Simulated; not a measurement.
# TlBiSe2: a single-point run

Aim: a sound single-point run of TlBiSe2. The structure is shown as the input types it.

Computed with an electronic-structure code (density functional or hybrid calculation with the settings of its input, plane waves (as first typed), unless a step's input says otherwise).

### Step 1. The system as given

Symmetry: R-3m, No. 166, trigonal system. The conventional cell has a = 4.251 Å, b = 4.251 Å, c = 22.555 Å, α = 90.00°, β = 90.00°, γ = 120.00°. Tl (site symmetry -3m) is surrounded by 6 Se at 3.24 Å. Bi (site symmetry -3m) is surrounded by 6 Se at 2.96 Å. Around Se (site symmetry 3m) lie 3 Bi at 2.96 Å and 3 Tl at 3.24 Å.

As a file:

```
Tl Bi Se
1.0
     2.12553    1.22718    7.51847
    -2.12553    1.22718    7.51847
     0.00000   -2.45435    7.51847
Tl Bi Se
1 1 2
Direct
  0.50000 0.50000 0.50000
  0.00000 0.00000 0.00000
  0.73979 0.73979 0.73979
  0.26021 0.26021 0.26021
```

### Step 2. The calculation

input.yaml

```yaml
crystal:
  lattice:
    - [2.1255323918, 1.2271766986, 7.5184747516]
    - [-2.1255323918, 1.2271766986, 7.5184747516]
    - [0.0, -2.4543533972, 7.5184747516]
  atoms:
    - { symbol: Tl, position: [0.5, 0.5, 0.5] }
    - { symbol: Bi, position: [0.0, 0.0, 0.0] }
    - { symbol: Se, position: [0.7397887375, 0.7397887375, 0.7397887375] }
    - { symbol: Se, position: [0.2602112625, 0.2602112625, 0.2602112625] }
kpoints:
  mp_grid: { grid: [6, 6, 6] }
hamiltonian:
  xc: pbesol
scf:
  occupations: { method: fermi_dirac, width: 0.02 }
  n_extra_bands: 5
  max_iter: 87
output:
  forces: true
  stress: true
  eigenvalues: true
basis:
  ecutrho_ratio: 2
```

Started as:

```bash
$ dft run input.yaml --threads 4 --pin off --max-ram 4608MiB --backend cpu --events-out ev --progress --plain --runs-dir out
```

**Question.** How will this run end, and is anything wrong with its input?

This run ends as converged, with warnings (cutoff below recommended). Its log warns: «basis.ecutrho_ratio = 2 (ecutrho = 840 eV) is below the records' recommended 1680 eV»

In the input, basis.ecutrho_ratio is 2. The grid or cutoff for the density and potential is too coarse for the wavefunction basis: a density holds Fourier components up to twice the waves' wavevector.

To check: delete basis.ecutrho_ratio (the default then holds).

Timing: of two timed runs behind this (inputs of 4 atoms), the shorter took 8.7 s of wall time and the longer 9.3 s, on 4 threads of Intel Xeon at 2.5 GHz (Skylake/Cascade Lake). Among them: PBEsol single point, 9.3 s. The hosts were shared, and the program was a development build.
